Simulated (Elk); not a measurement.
A run of Elk 11.2.3 (patched build):

File elk.in:

```
tasks
  0

xctype
  20

rgkmax
  8.0

gmaxvr
  14.0

lmaxapw
  9

lmaxo
  8

nrmtscf
  1.5

nempty
  12

epspot
  1e-06

epsengy
  1e-05

maxscl
  120

stype
  3

swidth
  0.001837466

spinpol
  .true.

reducebf
  0.5

spinsprl
  .true.

vqlss
  0 0 0.1

sppath
  './'

avec
  0.00000000000 3.95200221573 3.95200221573
  3.95200221573 0.00000000000 3.95200221573
  3.95200221573 3.95200221573 0.00000000000

atoms
  2
  'Ni.in'
  1
  0.0000000000 0.0000000000 0.0000000000   1.000 0.000 0.000
  'O.in'
  1
  0.5000000000 0.5000000000 0.5000000000   0.000 0.000 0.000

ngridk
  5 5 5
```

Ni.in

```
 'Ni'                                       : spsymb
 'nickel'                                   : spname
  -28.0000                                  : spzn
   106991.5231                              : spmass
  0.377964E-06    2.1100    41.5377    500    : rminsp, rmt, rmaxsp, nrmt
  10                                        : nstsp
   1   0   1   2.00000  T                   : nsp, lsp, ksp, occsp, spcore
   2   0   1   2.00000  T
   2   1   1   2.00000  T
   2   1   2   4.00000  T
   3   0   1   2.00000  T
   3   1   1   2.00000  F
   3   1   2   4.00000  F
   3   2   2   4.00000  F
   3   2   3   4.00000  F
   4   0   1   2.00000  F
   1                                        : apword
    0.1500   0  F                           : apwe0, apwdm, apwve
   0                                        : nlx
   5                                        : nlorb
   0   2                                    : lorbl, lorbord
    0.1500   0  F                           : lorbe0, lorbdm, lorbve
    0.1500   1  F
   1   2                                    : lorbl, lorbord
    0.1500   0  F                           : lorbe0, lorbdm, lorbve
    0.1500   1  F
   2   2                                    : lorbl, lorbord
    0.1500   0  F                           : lorbe0, lorbdm, lorbve
    0.1500   1  F
   1   2                                    : lorbl, lorbord
    0.1500   0  F                           : lorbe0, lorbdm, lorbve
   -2.5905   0  T
   2   2                                    : lorbl, lorbord
    0.1500   0  F                           : lorbe0, lorbdm, lorbve
   -0.3317   0  T
```

O.in

```
 'O'                                        : spsymb
 'oxygen'                                   : spname
  -8.00000                                  : spzn
   29165.12205                              : spmass
  0.707107E-06    1.5800    30.4661    300    : rminsp, rmt, rmaxsp, nrmt
   4                                        : nstsp
   1   0   1   2.00000  T                   : nsp, lsp, ksp, occsp, spcore
   2   0   1   2.00000  F
   2   1   1   2.00000  F
   2   1   2   2.00000  F
   1                                        : apword
    0.1500   0  F                           : apwe0, apwdm, apwve
   0                                        : nlx
   3                                        : nlorb
   0   2                                    : lorbl, lorbord
    0.1500   0  F                           : lorbe0, lorbdm, lorbve
    0.1500   1  F
   1   2                                    : lorbl, lorbord
    0.1500   0  F                           : lorbe0, lorbdm, lorbve
    0.1500   1  F
   0   2                                    : lorbl, lorbord
    0.1500   0  F                           : lorbe0, lorbdm, lorbve
   -0.8727   0  T
```

Potentials or basis: APW+lo.

Run with:

```bash
$ OMP_NUM_THREADS=2 elk
```

Hardware: 2 threads of Arm Neoverse V1 (shared host).

Estimate the wall time of this run.

Run time: 3.2 min on 2 threads of Arm Neoverse V1 (shared host), peak memory 0.16 GiB. Counts: scf iterations 30, k points 35, basis 199.
